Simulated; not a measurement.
# BaSr: enthalpy under pressure, worked through

Computed with DFT PBE, scalar-relativistic, plane waves, PAW. Run with 420 eV cutoff, 10×10×6 k-mesh, Gaussian smearing of 0.10 eV, no spin polarisation.

Reference structure (relaxed):

```yaml
crystal:
  lattice:
    - [2.47584, -3.43799, 0.00000]
    - [2.47584, 3.43799, 0.00000]
    - [0.00000, 0.00000, 6.85415]
  atoms:
    - { symbol: Ba, position: [0.00000, 0.00000, 0.00000] }
    - { symbol: Sr, position: [0.50000, 0.50000, 0.50000] }
```

Cell and atoms were relaxed at each target pressure within the start's symmetry (Cmmm), at zero temperature; other phases can be more stable under pressure. H = E + PV with P the target; E is the free energy at the smearing used, whose derivative the pressure is, per atom and counted from zero pressure. The mesh named is that at zero pressure; some other pressures ran on another.

| P (GPa) | V (Å³/atom) | E − E0 (meV) | H − H0 (meV) |
| --- | --- | --- | --- |
| 0 | 58.342 | 0.0 | 0.0 |
| 1 | 53.582 | 14.1 | 348.6 |
| 4 | 44.701 | 143.9 | 1259.9 |
| 12 | 33.985 | 641.6 | 3187.0 |
| 25 | 26.538 | 1458.1 | 5599.1 |
| 50 | 20.345 | 2827.8 | 9177.0 |
| 90 | 16.924 | 4260.6 | 13767.5 |

**Question.** Thermodynamics gives dH/dP = V along a relaxed path. Integrate V over P by the trapezoid rule and compare with the computed enthalpies.

**Answer.** With 1 eV/Å³ = 160.22 GPa, each step adds the mean volume times ΔP / 160.22:
```
P (GPa)  ∫V dP (meV) H − H0 (meV) difference (meV)
      1        349.3         348.6               0.7
      4       1269.4        1259.9               9.6
     12       3233.9        3187.0              46.9
     25       5689.3        5599.1              90.2
     50       9347.1        9177.0             170.1
     90      13999.5       13767.5             231.9
```

V(P) curves upward, so the trapezoid rule runs high; integrating a smooth curve through the same points puts that excess at about 237.6 meV at 90 GPa, against the 231.9 meV found. What is left comes from the shape of V(P) between points this far apart, and from the mesh, the smearing and the stress tolerance.

**Question.** At 90 GPa, how much of the enthalpy change is stored energy and how much is the PV term?

**Answer.** E rises by 4261 meV/atom and PV is 90 × 16.924 / 160.22 = 9507 meV/atom, so PV makes 69 % of ΔH. So between rival structures at high pressure a small difference in volume can outweigh the difference in energy: 1 % of this volume is worth 95.1 meV/atom at this pressure.

**Question.** What bulk modulus do the lowest pressures give?

**Answer.** From the pressures that the runs reached, -0.93 GPa (65.080 Å³) and 1.00 GPa (53.582 Å³), B = −ΔP/Δln V = 1.93 / 0.1944 = 10 GPa, a mean over that range.

Cost: 8 of the runs behind this (inputs of 2 atoms) took 54 s to 2.6 min of wall time each (median 1.8 min), on one thread (processor not recorded). For example: PBE cell relaxation, 54 s. The program was a development build.
